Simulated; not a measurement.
Level of theory: DFT PBE, scalar-relativistic, plane waves, PAW, and for the lanthanide a 4f-in-core norm-conserving potential. Cutoff 630 eV, Γ-centred meshes of about 0.25 Å⁻¹ or finer for metals and 0.3 Å⁻¹ for insulators (2π included), Gaussian smearing. No spin polarisation. Cell and atoms relax within the symmetry of the start, first on a coarse mesh.

One candidate of a structure search for DyZn was built on the sites of a database cell of InHg (R-3m), with a guessed size:

```xyz
2
Lattice="1.6728 0.9658 4.0704 -1.6728 0.9658 4.0704 0.0000 -1.9316 4.0704" Properties=species:S:1:pos:R:3 pbc="T T T"
Dy    0.0000    0.0000    6.1056
Zn    0.0000    0.0000    0.0000
```

Task: What does it relax into?

Result: It goes from R-3m at 19.7 Å³/atom to R-3m at 24.9 Å³/atom, and is of the CuPt (L1_1) type. Conventional cell: a = 3.610 Å, c = 13.255 Å. Dy is surrounded by 6 Zn at 3.04 Å and 6 Dy at 3.61 Å; around Zn lie 6 Dy at 3.04 Å and 6 Zn at 3.61 Å.

```cif
data_structure
_symmetry_space_group_name_H-M 'R-3m:H'
_symmetry_Int_Tables_number 166
_cell_length_a 3.6104
_cell_length_b 3.6104
_cell_length_c 13.2552
_cell_angle_alpha 90.000
_cell_angle_beta 90.000
_cell_angle_gamma 120.000
_cell_volume 149.63
loop_
_atom_site_label
_atom_site_type_symbol
_atom_site_symmetry_multiplicity
_atom_site_Wyckoff_symbol
_atom_site_fract_x
_atom_site_fract_y
_atom_site_fract_z
_atom_site_occupancy
Dy1 Dy 3 b 0.66667 0.33333 0.83333 1
Zn1 Zn 3 a 0.00000 0.00000 0.00000 1
```

Task: Compare it with the best structure found for DyZn at this level.

Result: It lies 217 meV/atom above the lowest cell, into which a cell as deposited in COD also relaxes. That cell is of the caesium chloride type. Space group Pm-3m (No. 221), cubic, a = 3.556 Å. Around Dy lie 8 Zn at 3.08 Å and 6 Dy at 3.56 Å; Zn is surrounded by 8 Dy at 3.08 Å and 6 Zn at 3.56 Å. Counting all near atoms (those within 1.25 times the shortest distance at each site; a plus sign parts nearer from farther groups), the guess's end has Dy 6+6, Zn 6+6 and the lowest cell has Dy 8+6, Zn 8+6. The lowest cell has 22.5 Å³/atom and no gap on its mesh; the guess's end has none either.

The guess's end is held by its symmetry and can be a saddle point. Forms with larger cells weren't tried and may lie lower. Some types were kept out of the candidates beforehand, so the set may lack a known form.

The lanthanide is trivalent by construction, without f bands, f moments or other valences.

Run times: 5 of the runs behind this (PBE cell relaxation; inputs of 2 atoms) took 28 to 64 s of wall time each (median 60 s), on one thread of Arm Neoverse V1. Launch command: `dft run input.yaml --threads 1 --pin off --max-ram 2816MiB --backend cpu --events-out ev --progress --plain --runs-dir out`. The hosts were shared, and the program was a development build.
